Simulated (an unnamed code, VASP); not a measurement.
## One calculation of CuO, two programs

The input INCAR:

```
SYSTEM = CuO
ALGO = Normal
EDIFF = 1E-6
ENCUT = 520
GGA = PE
ISIF = 2
ISMEAR = -1
LASPH = .TRUE.
LCHARG = .TRUE.
LELF = .TRUE.
LREAL = .FALSE.
LVHAR = .TRUE.
LWAVE = .FALSE.
NBANDS = 25
NELM = 80
PREC = Accurate
SIGMA = 0.05
```

The input KPOINTS:

```
k-points
0
G
  6 6 3
  0 0 0
```

POSCAR

```
CuO
1.0
    2.3446497600     -1.7133998200      0.0000000000
    2.3446497600      1.7133998200      0.0000000000
   -0.8605499100      0.0000000000      5.0594394800
Cu O
2 2
Direct
    0.0032000000      0.4968000000      0.0000000000
    0.4968000000      0.0032000000      0.5000000000
    0.5714000000      0.4056000000      0.2537000000
    0.4056000000      0.5714000000      0.7537000000
```

The input input.yaml:

```yaml
crystal:
  lattice:
    - [2.34464976, -1.71339982, 0.0]
    - [2.34464976, 1.71339982, 0.0]
    - [-0.86054991, 0.0, 5.05943948]
  atoms:
    - { symbol: Cu, position: [0.0032, 0.4968, 0.0] }
    - { symbol: Cu, position: [0.4968, 0.0032, 0.5] }
    - { symbol: O, position: [0.5714, 0.4056, 0.2537] }
    - { symbol: O, position: [0.4056, 0.5714, 0.7537] }
hamiltonian:
  xc: pbe
  pseudopotentials: { kind: paw }
kpoints:
  mp_grid: { grid: [6, 6, 3] }
  band_path:
    path:
      - [[0.0, 0.0, 0.0], [-0.5, -0.5, 0.0], [-0.5249461988, -0.5249461988, 0.3256423996], [-0.5, -0.5, 0.5], [-0.6336779992, -0.3663220008, 0.5]]
      - [[-0.3663220008, 0.3663220008, 0.5], [0.0, 0.0, 0.5], [-0.4750538012, -0.4750538012, 0.6743576004]]
      - [[-0.5, -0.5, 0.0], [-0.612631459, -0.387368541, 0.0]]
      - [[-0.387368541, 0.387368541, 0.0], [0.0, 0.0, 0.0], [-0.5, 0.0, 0.0]]
      - [[-0.5, 0.0, 0.5], [0.0, 0.0, 0.0]]
    npoints: 14
scf:
  occupations: { method: fermi_dirac, width: 0.05 }
  n_extra_bands: 10
output:
  forces: true
  stress: true
  eigenvalues: true
  fatbands: false
```

Alike in both runs: functional PBE; k mesh 6 × 6 × 3; occupations fermi-dirac, width 0.05 eV; no spin polarisation.

|  | VASP | unnamed code |
| --- | --- | --- |
| version | VASP 6.6.1 | unnamed code |
| potentials or method | VASP PAW PBE potentials, release 64 (Cu, O) | unnamed-code PAW |
| plane-wave cutoff (eV) | 520 | 420 |
| valence electrons in the cell | 34 | 50 |
| task | single point | band structure |

```csv
,VASP,unnamed code,unnamed code less VASP
gap on the k mesh at the Fermi level (eV),none,none,-
pressure (GPa),6.5,5.8,-0.72
largest component of the traceless stress (GPa),1.80,1.71,-0.095
rms of the force components (eV/Å),0.431,0.420,-0.0110
```

Atom by atom the forces differ by 0.024 eV/Å (rms over components). A gap of «none» marks a metal or a gap that the smearing closes. The two sets of potentials don't hold the same shells in valence.

Caveats: the k mesh is coarse (spacing up to 0.41 Å⁻¹), so the values aren't converged; the run has no spin polarisation; semilocal functionals often make such compounds metallic where correlation or magnetic order opens a gap, which also shifts bond lengths; the pressure holds a Pulay correction of +0.7 GPa for the finite cutoff (unnamed code).

Cost of the runs:

|  | VASP | unnamed code |
| --- | --- | --- |
| wall time | not given | 7.5 s |
| run on | 1 core | 2 threads |
| processor | Intel Xeon Platinum 8488C (Sapphire Rapids) | Arm Neoverse V1 |
| launch command | `mpirun -np 1 vasp_std > vasp.out` | `dft run input.yaml --threads 2 --pin off --max-ram 5632MiB --backend cpu --events-out ev --progress --plain --runs-dir out` |

Each run was timed once on a host shared with other jobs, which can slow it. A time includes anything else that the run computed. The unnamed code was a development build. These times show the scale of the cost.
